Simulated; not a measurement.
Crystal: MoS2.

```xyz
3
Lattice="1.5855 0.9154 6.1150 -1.5855 0.9154 6.1150 0.0000 -1.8308 6.1150" Properties=species:S:1:pos:R:3 pbc="T T T"
Mo    0.0000    0.0000    0.0000
S     0.0000    0.0000    4.5862
S     0.0000    0.0000   13.7587
```

Measurements of this composition are mostly on another form, of space group No. 194.

Base run:

| Quantity | Value |
| --- | --- |
| Program | unnamed code |
| Functional | LDA |
| Potentials or basis | all-electron LAPW, scalar-relativistic |
| Cutoff | 246 eV |
| Density cutoff | 984 eV |
| Basis error allowed | 0.002 eV/atom |
| k mesh | 10 × 10 × 10 |
| Occupations | fermi-dirac, width 0.05 eV |
| Spin | no spin polarisation |

Its results: pressure 0.1 GPa; largest force 0.580 eV/Å.

Question: After a change of settings the same cell gave: pressure 7.0 GPa; largest force 0.796 eV/Å. Which change was it?
A. functional from LDA to PBEsol
B. functional from LDA to PBEsol; basis error allowed from 0.002 eV/atom to 0.001 eV/atom
C. functional from LDA to r2SCAN
D. functional from LDA to PBEsol; potentials or basis from all-electron LAPW, scalar-relativistic to all-electron PAW datasets made for the crystal

Answer: C.

Caveats: the cell's inner coordinates are idealised or old, which leaves forces on the atoms.

Not every run made on this cell is shown here.

Time and hardware: 8 timed runs behind this (inputs of 3 atoms) took 9.6 to 32 s of wall time each (median 19 s), on 2 threads of various Arm Neoverse and Intel Xeon processors. Of these: LDA band structure, 11 s; PBEsol band structure, 11 s; r2SCAN band structure, 13 s; PBEsol single point, 26 s. Each time covers all that its run computed. The hosts were shared, and the program was a development build.
